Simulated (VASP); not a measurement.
# NiO2 (P-3m1) in VASP: further runs

One crystal, NiO2, is run at these levels: PBE; tasks: single point.

Everything below comes from runs of VASP 6.6.1. Logs are shortened: lines on timing, memory, paths and dates and some standing lists are left out, and cuts for length are marked.

**1. The structure**

Symmetry: P-3m1, No. 164, trigonal system. Conventional cell: a = 2.799 Å, b = 2.799 Å, c = 4.618 Å, α = 90.00°, β = 90.00°, γ = 120.00°. Ni (site symmetry -3m) has 6 O at 1.88 Å as nearest neighbours. Around O (site symmetry 3m) lie 3 Ni at 1.88 Å.

The cell comes from a database or a generator and needn't be the stable form of this composition.

**2. Single point, PBE, collinear spin, ferromagnetic start**

The input, INCAR:

```
SYSTEM = NiO2
PREC = Accurate ; ENCUT = 550
EDIFF = 1E-6 ; ISMEAR = 0
SIGMA = 0.05 ; LREAL = .FALSE.
LASPH = .TRUE. ; NELM = 100
ALGO = Normal ; ISIF = 2
LWAVE = .FALSE. ; LCHARG = .FALSE.
ISPIN = 2 ; MAGMOM = 1 0 0
LORBIT = 11 ; LMAXMIX = 4
GGA = PE ; ADDGRID = .FALSE.
```

The input, KPOINTS:

```
regular mesh
0
G
  2 2 2
  0 0 0
```

The input, POSCAR:

```
NiO2
1.0
    2.7987818650      0.0000000000      0.0000000000
   -1.3993909325      2.4238161948      0.0000000000
    0.0000000000      0.0000000000      4.6182730000
Ni O
1 2
Direct
    0.0000000000      0.0000000000      0.5000000000
    0.3333333333      0.6666666667      0.2939610000
    0.6666666667      0.3333333333      0.7060390000
```

Potentials or basis: VASP PAW PBE potentials, release 64 (Ni, O).

Run with:

```console
cat potpaw_PBE.64/Ni/POTCAR potpaw_PBE.64/O/POTCAR > POTCAR
mpirun -np 1 vasp_std > vasp.out
```

OUTCAR:

```text
SYSTEM = NiO2
   PREC = Accurate
   ENCUT = 550
   EDIFF = 1E-6
   ISMEAR = 0
   LREAL = .FALSE.
   LASPH = .TRUE.
   NELM = 100
   ISIF = 2
   ISPIN = 2
   LORBIT = 11
   GGA = PE

 Found      4 irreducible k-points:

 Following reciprocal coordinates:
            Coordinates               Weight
  0.000000  0.000000  0.000000      1.000000
  0.500000  0.000000  0.000000      3.000000
  0.000000  0.000000  0.500000      1.000000
  0.500000  0.000000  0.500000      3.000000
   k-points           NKPTS =      4   k-points in BZ     NKDIM =      4   number of bands    NBANDS=     16
   number of dos      NEDOS =    301   number of ions     NIONS =      3
   total plane-waves  NPLWV =  20736
   dimension x,y,z NGX =    24 NGY =   24 NGZ =   36
   dimension x,y,z NGXF=    48 NGYF=   48 NGZF=   72
   ions per type =               1   2
   NGX,Y,Z   is equivalent  to a cutoff of  14.26, 14.26, 12.96 a.u.
   NGXF,Y,Z  is equivalent  to a cutoff of  28.51, 28.51, 25.92 a.u.
 SYSTEM =  NiO2
   PREC   = accura    normal or accurate (medium, high low for compatibility)
   ISTART =      0    job   : 0-new  1-cont  2-samecut
   ICHARG =      2    charge: 1-file 2-atom 10-const
   ISPIN  =      2    spin polarized calculation?
   LNONCOLLINEAR =      F non collinear calculations
   LSORBIT =      F    spin-orbit coupling
   LASPH  =      T    aspherical Exc in radial PAW
   ENCUT  =  550.0 eV  40.42 Ry    6.36 a.u.   5.35  5.35  8.83*2*pi/ulx,y,z
   NELM   =    100;   NELMIN=  2; NELMDL= -5     # of ELM steps
   EDIFF  = 0.1E-05   stopping-criterion for ELM
   LREAL  =      F    real-space projection
   EDIFFG = 0.1E-04   stopping-criterion for IOM
   NSW    =      0    number of steps for IOM
   IBRION =     -1    ionic relax: 0-MD 1-quasi-New 2-CG
   NFREE  =      0    steps in history (QN), initial steepest desc. (CG)
   ISIF   =      2    stress and relaxation
   ISYM   =      2    0-nonsym 1-usesym 2-fastsym
   POTIM  = 0.5000    time-step for ionic-motion
   TEBEG  =    0.0;   TEEND  =   0.0 temperature during run
   PSTRESS=    0.0 pullay stress
   NELECT =      22.0000    total number of electrons
   NUPDOWN=      -1.0000    fix difference up-down
   EMIN   =  10.00;   EMAX   =-10.00  energy-range for DOS
   EFERMI =   0.00;   METHOD = LEGACY
   ISMEAR =     0;   SIGMA  =   0.05  broadening in eV -4-tet -1-fermi 0-gaus
   EFERMI_NEDOS =   21; number of points for ismear=-14 and -15
   IALGO  =     38    algorithm
   IMIX   =      4    mixing-type and parameters
     AMIX     =   0.40;   BMIX     =  1.00
     AMIX_MAG =   1.60;   BMIX_MAG =  1.00
  volume/ion in A,a.u.               =      10.44        70.47
  Fermi-wavevector in a.u.,A,eV,Ry     =   1.455123  2.749783 28.808732  2.117382
  Thomas-Fermi vector in A             =   2.572194
   LORBIT       =     11    0 simple, 1 ext, 2 COOP (PROOUT), +10 PAW based schemes
   GGA     = PE    functional components
   LHFCALC =     F    Hartree Fock is set to
   AEXX    =    0.0000 exact exchange contribution
   IVDW    =     0    specifies the selected vdW correction
   LEPSILON=     F    determine dielectric tensor
   LRPA    =     F    only Hartree local field effects (RPA)
 spin polarized calculation
 Gauss-broadening in eV      SIGMA  =   0.05
  energy-cutoff  :      550.00
  volume of cell :       31.33
 maximum number of plane-waves:       941
 NGX is ok and might be reduce to    24
   NGX = 11   NGY = 11   NGZ = 17

 number of electron      22.0000017 magnetization      -0.0000224

 number of electron      22.0000017 magnetization       0.0000076

 Free energy of the ion-electron system (eV)
  ---------------------------------------------------
  ext. energy  EPLUGINS =         0.00000000
  ---------------------------------------------------
  free energy    TOTEN  =       -18.03711546 eV

  energy without entropy =      -18.03711546  energy(sigma->0) =      -18.03711546

 E-fermi :   2.8429     XC(G=0): -10.7958

 val. band max:        2.6124364887   @ k =   0.0000   0.0000   0.5000
 cond. band min:       4.2898185656   @ k =   0.5000   0.0000   0.0000
 fundamental gap:      1.6773820768
 Fermi energy:         2.8428585881

 spin component 1

 k-point     1 :       0.0000    0.0000    0.0000
  band No.  band energies     occupation
      1     -16.8634      1.00000
      2     -14.4795      1.00000
      3      -3.0490      1.00000
      4      -2.6707      1.00000
      5      -2.6707      1.00000
      6       0.6500      1.00000
[... 8 lines left out ...]
     15      13.9111      0.00000
     16      17.6726      0.00000

 k-point     2 :       0.5000    0.0000    0.0000
  band No.  band energies     occupation
      1     -15.0077      1.00000
      2     -14.8794      1.00000
      3      -3.7788      1.00000
      4      -1.9698      1.00000
      5      -1.7398      1.00000
      6      -1.1223      1.00000
[... 8 lines left out ...]
     15      16.1395      0.00000
     16      16.8938      0.00000

 k-point     3 :       0.0000    0.0000    0.5000
  band No.  band energies     occupation
      1     -16.7510      1.00000
      2     -14.6729      1.00000
      3      -2.6612      1.00000
      4      -2.6612      1.00000
      5      -2.3448      1.00000
      6       0.6472      1.00000
[... 8 lines left out ...]
     15      12.6831      0.00000
     16      17.0185      0.00000

 k-point     4 :       0.5000    0.0000    0.5000
  band No.  band energies     occupation
      1     -14.9617      1.00000
      2     -14.9141      1.00000
      3      -3.8825      1.00000
      4      -2.0960      1.00000
      5      -2.0086      1.00000
      6      -0.9924      1.00000
[... 8 lines left out ...]
     15      15.6619      0.00000
     16      17.7014      0.00000
 Fermi energy:         2.8428585881

 spin component 2

 k-point     1 :       0.0000    0.0000    0.0000
  band No.  band energies     occupation
      1     -16.8634      1.00000
      2     -14.4794      1.00000
      3      -3.0490      1.00000
      4      -2.6707      1.00000
      5      -2.6707      1.00000
      6       0.6500      1.00000
[... 8 lines left out ...]
     15      13.9110      0.00000
     16      17.6726      0.00000

 k-point     2 :       0.5000    0.0000    0.0000
  band No.  band energies     occupation
      1     -15.0077      1.00000
      2     -14.8793      1.00000
      3      -3.7788      1.00000
      4      -1.9698      1.00000
      5      -1.7398      1.00000
      6      -1.1222      1.00000
[... 8 lines left out ...]
     15      16.1395      0.00000
     16      16.8938      0.00000

 k-point     3 :       0.0000    0.0000    0.5000
  band No.  band energies     occupation
      1     -16.7510      1.00000
      2     -14.6729      1.00000
      3      -2.6612      1.00000
      4      -2.6612      1.00000
      5      -2.3448      1.00000
      6       0.6472      1.00000
[... 8 lines left out ...]
     15      12.6831      0.00000
     16      17.0185      0.00000

 k-point     4 :       0.5000    0.0000    0.5000
  band No.  band energies     occupation
      1     -14.9617      1.00000
      2     -14.9141      1.00000
      3      -3.8825      1.00000
      4      -2.0959      1.00000
      5      -2.0085      1.00000
      6      -0.9924      1.00000
[... 8 lines left out ...]
     15      15.6619      0.00000
     16      17.7014      0.00000

------------------------ aborting loop because EDIFF is reached ----------------------------------------

  FORCE on cell =-STRESS in cart. coord.  units (eV):
  Direction    XX          YY          ZZ          XY          YZ          ZX
  --------------------------------------------------------------------------------------
  -------------------------------------------------------------------------------------
  Total       -0.0188118     -0.0188118     -0.6680857     -0.0000000      0.0000000      0.0000000
  in kB       -0.9620408     -0.9620408    -34.1660249     -0.0000000      0.0000000      0.0000000
  external PRESSURE =     -12.0300355 kB  Pullay stress =       0.0000000 kB

 VOLUME and BASIS-vectors are now :
 -----------------------------------------------------------------------------
  energy-cutoff  :      550.00
  volume of cell :       31.33
      direct lattice vectors                 reciprocal lattice vectors
     2.798781865  0.000000000  0.000000000     0.357298299  0.206286269  0.000000000
    -1.399390933  2.423816195  0.000000000     0.000000000  0.412572538  0.000000000
     0.000000000  0.000000000  4.618273000     0.000000000  0.000000000  0.216531158

 POSITION                                       TOTAL-FORCE (eV/Angst)
 -----------------------------------------------------------------------------------
      0.00000      0.00000      2.30914        -0.000000      0.000000      0.000000
     -0.00000      1.61588      1.35759         0.000000     -0.000000      0.719831
      1.39939      0.80794      3.26068        -0.000000      0.000000     -0.719831
 -----------------------------------------------------------------------------------
    total drift:                               -0.000000      0.000000      0.000000

  FREE ENERGIE OF THE ION-ELECTRON SYSTEM (eV)
  ---------------------------------------------------
  free  energy   TOTEN  =       -18.0371154644 eV

  energy  without entropy=      -18.0371154644  energy(sigma->0) =      -18.03711546

 total charge

# of ion       s       p       d       tot
------------------------------------------
    1        0.485   0.795   8.221   9.502
    2        1.590   3.319   0.000   4.909
    3        1.590   3.319   0.000   4.909
--------------------------------------------------
tot          3.665   7.434   8.221  19.320

 magnetization (x)

# of ion       s       p       d       tot
------------------------------------------
    1        0.000   0.000   0.000   0.000
    2        0.000  -0.000   0.000  -0.000
    3        0.000  -0.000   0.000  -0.000
--------------------------------------------------
tot          0.000  -0.000   0.000   0.000
```

Wall time 12 s (1 thread of Intel Xeon Platinum 8375C at 2.90GHz (Ice Lake), shared host); peak memory 0.16 GiB.

These settings aren't checked as converged: the numbers below hold their error.

Results:

```yaml
Free_energy: -18.0371 eV
Pressure: -1.2 GPa
Largest_force: 0.720 eV/Å
Band_gap_on_the_k_mesh: 1.68 eV, indirect (least direct gap 2.34 eV)
Net_moment: 0.00 μB per cell
Valence_electrons_inside_the_program's_atomic_spheres: Ni 9.50; O 4.91
```

Caveat: the k mesh is coarse (spacing up to 1.30 Å⁻¹), so the values aren't converged.

**3. Single point, PBE, collinear spin, ferromagnetic start**

INCAR is that of step 2.

KPOINTS is that of step 2.

The input, POSCAR:

```
NiO2
1.0
    2.7987818650      0.0000000000      0.0000000000
   -1.3993909325      2.4238161948      0.0000000000
    0.0000000000      0.0000000000      4.6182730000
Ni O
1 2
Direct
    0.0014960000      0.0073980000      0.4971890000
    0.3507170000      0.6562750000      0.3013340000
    0.6757800000      0.3073670000      0.7133600000
```

Potentials or basis: VASP PAW PBE potentials, release 64 (Ni, O).

Run with:

```console
cat potpaw_PBE.64/Ni/POTCAR potpaw_PBE.64/O/POTCAR > POTCAR
mpirun -np 1 vasp_std > vasp.out
```

Wall time 16 s (1 thread of Intel Xeon Platinum 8375C at 2.90GHz (Ice Lake), shared host); peak memory 0.16 GiB.

These settings aren't checked as converged: the numbers below hold their error.

What came out:

| Item | Value |
| --- | --- |
| Free energy | -17.8575 eV |
| Pressure | 0.7 GPa |
| Largest force | 3.367 eV/Å |
| Band gap on the k mesh | 1.57 eV, indirect (least direct gap 2.24 eV) |
| Net moment | 0.00 μB per cell |
| Valence electrons inside the program's atomic spheres | Ni 9.53; O 4.93, 4.89 |

Caveat: the k mesh is coarse (spacing up to 1.30 Å⁻¹), so the values aren't converged.

**4. For comparison**

An earlier run on the cell as given: functional PBE; potentials or basis VASP PAW PBE potentials, release 64 (Ni, O); cutoff 520 eV; k mesh 11 × 11 × 6; occupations fermi-dirac, width 0.05 eV; collinear spin, ferromagnetic start; starting moments [1.0, 0.0, 0.0] μB.

- Pressure: 3.6 GPa
- Largest force: 0.031 eV/Å
- Band gap on the k mesh: 0.93 eV, indirect (least direct gap 1.19 eV)
- Net moment: 0.00 μB per cell
- Valence electrons inside the program's atomic spheres: Ni 9.51; O 4.92
